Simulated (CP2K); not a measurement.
## AlNi under changes of volume

One of the cells (11.956 Å³/atom); the others are scaled copies at fixed shape and fractional positions:

```xyz
2
Lattice="2.8810 0.0000 0.0000 0.0000 2.8810 0.0000 0.0000 0.0000 2.8810" Properties=species:S:1:pos:R:3 pbc="T T T"
Ni    1.4405    1.4405    1.4405
Al    0.0000    0.0000    0.0000
```

- Program: CP2K 2026.2
- Functional: PBEsol
- Potentials or basis: GTH_POTENTIALS Ni GTH-PBE-q18; POTENTIAL_UZH Al GTH-PBE-q3; TZVP-MOLOPT-SR-GTH, TZVP-MOLOPT-PBE-GTH basis
- Density cutoff: 8163 eV
- k mesh: 9 × 9 × 9
- Occupations: fermi-dirac, width 0.05 eV
- Spin: collinear spin, ferromagnetic start
- Starting moments: [1.0, 0.0] μB

| volume (Å³/atom) | energy over the lowest point (meV/atom) | pressure (GPa) |
| --- | --- | --- |
| 11.239 | 16.12 | 9.6 |
| 11.478 | 5.05 | 5.4 |
| 11.717 | 0.00 | 1.5 |
| 11.956 | 0.34 | -1.9 |
| 12.196 | 5.54 | -5.0 |
| 12.435 | 15.09 | -7.7 |
| 12.674 | ? | ? |

Question: What does the run at 12.674 Å³/atom give?

Answer: Energy over the lowest point 28.56 meV/atom; pressure -10.2 GPa.

Worked out: A Birch-Murnaghan fit of order 3 (a polynomial in V^(-2/3)) to the other rows has its minimum at 11.82 Å³/atom with B0 = V·E''(V) = 171 GPa and B' = 4.3. It gives 28.53 meV/atom at 12.674 Å³/atom, against the run's 28.56, and -dE/dV = -10.2 GPa, against -10.2.

Energies are extrapolated to zero smearing.

Caveats: the potentials were made for another functional, which shifts forces and pressure; the basis of atomic orbitals isn't converged, which shifts pressures, moduli and gaps.

Time and hardware: 7 timed runs behind this (PBEsol single point; inputs of 2 atoms) took 71 s to 1.7 min of wall time each (median 99 s), on one thread of Arm Neoverse V2. Launch command: `OMP_NUM_THREADS=1 cp2k.psmp -i alni_eos.inp -o alni_eos.out`. The hosts were shared, so the times are rough.
